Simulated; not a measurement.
## CuO under changes of volume

One of the cells (10.163 Å³/atom); the others are scaled copies at fixed shape and fractional positions:

```
CELL_PARAMETERS angstrom
2.34465 -1.71340 0.00000
2.34465 1.71340 0.00000
-0.86055 0.00000 5.05944
ATOMIC_POSITIONS crystal
Cu 0.00320 0.49680 0.00000
Cu 0.49680 0.00320 0.50000
O 0.57140 0.40560 0.25370
O 0.40560 0.57140 0.75370
```

* Program: an electronic-structure code
* Functional: BLYP
* Potentials or basis: built-in PAW
* Cutoff: 420 eV (not typed: the program's choice for these potentials)
* k mesh: 10 × 10 × 5
* Occupations: fermi-dirac, width 0.05 eV
* Spin: no spin polarisation

```tsv
volume (Å³/atom)	energy over the lowest point (meV/atom)	pressure (GPa)	largest force (eV/Å)
9.553	99.14	26.6	0.979
9.756	68.82	21.3	0.908
9.959	44.85	16.6	0.841
10.163	26.50	12.4	0.779
10.366	?	?	?
10.569	4.59	5.2	0.710
10.772	0.00	2.1	0.703
```

Question: What does the run at 10.366 Å³/atom give?

Answer: Energy over the lowest point 13.26 meV/atom; pressure 8.6 GPa; largest force 0.723 eV/Å.

Worked out: A Birch-Murnaghan fit of order 3 (a polynomial in V^(-2/3)) to the other rows has its minimum at 10.93 Å³/atom, just outside them, with B0 = V·E''(V) = 142 GPa and B' = 4.9 at fixed shape and positions, which overstates the stiffness. It gives 13.28 meV/atom at 10.366 Å³/atom, against the run's 13.26, and -dE/dV = 8.6 GPa, against 8.6.

Energies are extrapolated to zero smearing.

Caveats: the run has no spin polarisation; the PAW data sets come from PBE, with cores solved anew for the run's functional, which leaves a small shift of forces and pressure.

Time and hardware: 7 timed runs behind this (BLYP single point; inputs of 4 atoms) took 8 to 12 s of wall time each (median 8.3 s), on 2 threads of Arm Neoverse V1. Launch command: `dft run input.yaml --threads 2 --pin off --max-ram 5632MiB --backend cpu --events-out ev --progress --plain --runs-dir out`. The hosts were shared, so the times are rough. The program was a development build.
